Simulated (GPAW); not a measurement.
MnGe:

```
CELL_PARAMETERS angstrom
4.72500 0.00000 0.00000
0.00000 4.72500 0.00000
0.00000 0.00000 4.72500
ATOMIC_POSITIONS crystal
Ge 0.15764 0.15764 0.15764
Ge 0.65764 0.34236 0.84236
Ge 0.84236 0.65764 0.34236
Ge 0.34236 0.84236 0.65764
Mn 0.86289 0.86289 0.86289
Mn 0.36289 0.63711 0.13711
Mn 0.13711 0.36289 0.63711
Mn 0.63711 0.13711 0.36289
```

The cell is a database's computed one.

Alike in all runs: program GPAW 26.7.0; functional PBEsol; potentials or basis PAW data sets generated in the run's folder for this functional; cutoff 600 eV; basis pw; k mesh 6 × 6 × 6; occupations fermi-dirac, width 0.05 eV.

Starts and where they ended:

```tsv
start	free energy over the lowest (meV/atom)	net moment (μB)	site or absolute moments (μB)	gap
collinear spin, ferromagnetic start of up to 5.5 μB	0.0	7.60	Ge -0.07; Mn +1.99	none (metal or under the smearing width)
collinear spin, ferromagnetic start of up to 4 μB	0.0	7.60	Ge -0.07; Mn +1.99	none (metal or under the smearing width)
no spin polarisation	69.2	-	-	none (metal or under the smearing width)
```

Allowing spin polarisation gains 69 meV/atom. A still lower state may exist.

Timing: 3 timed runs behind this (PBEsol single point; inputs of 8 atoms) took 2.3 to 5.5 min of wall time each, on one thread of AMD EPYC 9R45 (Zen 5). The hosts were shared, so the times are rough.
